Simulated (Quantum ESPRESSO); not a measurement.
Wanted: the native input for a Quantum ESPRESSO 7.5 run.

| Property | Result |
| --- | --- |
| Task | dielectric tensor |
| Functional | LDA |
| Potentials or basis | PseudoDojo 0.4.1 SR LDA standard |
| Cutoff | 435 eV |
| Density cutoff | 1742 eV |
| k mesh | 10 × 10 × 10, shifted |
| Occupations | fermi-dirac, width 0.05 eV |
| Spin | no spin polarisation |
| Form of the LDA correlation | PW92 |
| Mixing beta | 0.5 |
| Most SCF iterations | 120 |
| SCF threshold | 4e-10 Ry |

Crystal: Si.

```
Si
1.0
     0.00000    2.72185    2.72185
     2.72185    0.00000    2.72185
     2.72185    2.72185    0.00000
Si
2
Direct
  0.50000 0.50000 0.50000
  0.75000 0.75000 0.75000
```

One way to write it, as run:

pw.in

```
&CONTROL
  calculation = 'scf'
  prefix = 'pwscf'
  outdir = './tmp'
  pseudo_dir = './pseudo'
  tprnfor = .true.
  tstress = .true.
  disk_io = 'low'
/
&SYSTEM
  ibrav = 0
  nat = 2
  ntyp = 1
  ecutwfc = 32
  nbnd = 9
  occupations = 'smearing'
  smearing = 'fd'
  degauss = 0.00367493
/
&ELECTRONS
  conv_thr = 4d-10
  electron_maxstep = 120
  mixing_beta = 0.5
/
ATOMIC_SPECIES
Si    28.0850 Si.upf
CELL_PARAMETERS bohr
   0.0000000000    5.1435532945    5.1435532945
   5.1435532945    0.0000000000    5.1435532945
   5.1435532945    5.1435532945    0.0000000000
ATOMIC_POSITIONS bohr
Si     5.1435532945    5.1435532945    5.1435532945
Si     7.7153299417    7.7153299417    7.7153299417
K_POINTS automatic
10 10 10 1 1 1
```

scf2.in

```
&CONTROL
  calculation = 'scf'
  prefix = 'pwscf'
  outdir = './tmp'
  pseudo_dir = './pseudo'
  tprnfor = .true.
  tstress = .true.
  disk_io = 'low'
/
&SYSTEM
  ibrav = 0
  nat = 2
  ntyp = 1
  ecutwfc = 32
  nbnd = 9
  occupations = 'fixed'
/
&ELECTRONS
  conv_thr = 1d-13
  electron_maxstep = 120
  mixing_beta = 0.5
  startingpot = 'file'
  startingwfc = 'file'
/
ATOMIC_SPECIES
Si    28.0850 Si.upf
CELL_PARAMETERS bohr
   0.0000000000    5.1435532945    5.1435532945
   5.1435532945    0.0000000000    5.1435532945
   5.1435532945    5.1435532945    0.0000000000
ATOMIC_POSITIONS bohr
Si     5.1435532945    5.1435532945    5.1435532945
Si     7.7153299417    7.7153299417    7.7153299417
K_POINTS automatic
10 10 10 1 1 1
```

ph.in

```
dielectric of Si
&INPUTPH
  prefix = 'pwscf'
  outdir = './tmp'
  tr2_ph = 1d-18
  fildyn = 'dyn'
  niter_ph = 90
  alpha_mix(1) = 0.7
  epsil = .true.
  trans = .false.
  zeu = .true.
/
0.0000000000 0.0000000000 0.0000000000
```

Potentials or basis: PseudoDojo 0.4.1 SR LDA standard.

Command:

```console
$ OMP_NUM_THREADS=1 pw.x -in pw.in > pw.out
$ OMP_NUM_THREADS=1 pw.x -in scf2.in > scf2.out
$ OMP_NUM_THREADS=1 ph.x -in ph.in > ph.out
```

It gave:

```json
{
  "Pressure": "-2.5 GPa",
  "Electronic dielectric tensor (diagonal)": "13.31",
  "Born charges (mean of the diagonal)": "Si +0.00 e"
}
```

It took 2.1 min on 1 thread of Intel(R) Xeon(R) Processor @ 2.50GHz (Skylake/Cascade Lake), on a shared host, peak memory 0.05 GiB.
